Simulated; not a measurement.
## MnSe: the effect of functional

MnSe:

```
Se Mn
1.0
     0.00000    2.85060    2.85060
     2.85060    0.00000    2.85060
     2.85060    2.85060    0.00000
Se Mn
1 1
Direct
  0.75000 0.75000 0.75000
  0.00000 0.00000 0.00000
```

The cell isn't the ideal one: volume scaled by 0.94.

Alike in all runs:

- Program: an electronic-structure code
- Task: single point
- Potentials or basis: all-electron LAPW, scalar-relativistic
- Cutoff: 301 eV (chosen from the basis error)
- Basis error allowed: 0.001 eV/atom
- k mesh: 8 × 8 × 8
- Occupations: fermi-dirac, width 0.05 eV
- Spin: collinear spin, ferromagnetic start
- Starting moments: [0.0, 4.0] μB

```tsv
functional	gap on the mesh (eV)	pressure (GPa)	moment (μB)
LDA	none	-1.2	4.58
PBEsol	?	?	?
r2SCAN	0.14	8.1	5.00
```

Task: What does the run with functional PBEsol give?

Result: gap on the mesh none; pressure 2.4 GPa; moment 4.71 μB.

Caveats: a cell with one magnetic atom can't hold antiferromagnetic order, which such compounds often take; semilocal functionals often make such compounds metallic where correlation or magnetic order opens a gap, which also shifts bond lengths (some runs).

A k mesh can miss the band edges.

A gap of «none» marks a metal or a gap under the smearing width.

Wall-clock times with 2 atoms in the input: PBEsol single point, 15 s; LDA single point, 17 s; r2SCAN single point, 24 s. They ran on 2 threads of Intel Xeon Platinum 8488C (Sapphire Rapids). The times give a sense of scale, and aren't a controlled comparison. The hosts were shared, so the times are rough. The program was a development build.
